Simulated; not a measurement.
**HgTe: random displacements**

Level of theory: DFT LDA, scalar-relativistic, plane waves, PAW. The runs took a 420 eV cutoff, a Γ-centred 12×12×4 mesh and Gaussian smearing (0.05 eV). Spin–orbit coupling is left out, which matters for the heavy elements here. No spin polarisation. Energies are free energies at this smearing, counted from the undisturbed cell; pressure is positive in compression.

Zero of the scan (as given, not relaxed at this level; this form isn't the usual structure):

```
CELL_PARAMETERS angstrom
4.65544 0.00000 0.00000
-2.32772 4.03173 0.00000
0.00000 0.00000 10.42319
ATOMIC_POSITIONS crystal
Hg 0.31614 0.31614 0.00000
Hg 0.00000 0.68386 0.66667
Hg 0.68386 0.00000 0.33333
Te 0.48557 0.48557 0.50000
Te 0.00000 0.51443 0.16667
Te 0.51443 0.00000 0.83333
```

The atoms are displaced (Å, in the unstrained cell):

```tsv
atom	ux	uy	uz
Hg1	0.014	-0.006	0.036
Hg2	0.120	-0.138	-0.048
Hg3	-0.040	0.103	0.035
Te4	-0.200	0.086	0.128
Te5	0.081	0.007	-0.133
Te6	0.024	-0.052	-0.019
```

The cell is not strained.

Question: What are the energy change, the stress and the forces?

Answer: ΔE = 33.7 meV/atom; stress (xx, yy, zz, yz, xz, xy; compression positive) (-2.25, -3.34, -3.10, 1.44, -0.79, -0.67) GPa; gap on the mesh 0.37 eV.
| atom | Fx (eV/Å) | Fy | Fz |
| --- | --- | --- | --- |
| Hg1 | 1.00 | -0.52 | -0.92 |
| Hg2 | -0.44 | -0.06 | 0.07 |
| Hg3 | -0.01 | -0.06 | -0.03 |
| Te4 | 0.57 | 0.11 | -0.46 |
| Te5 | -0.84 | 0.18 | 0.98 |
| Te6 | -0.29 | 0.35 | 0.36 |

Cost: 1 run of about 5.5 core-minutes, on Intel Xeon Processor @ 2.70GHz (shared hosts).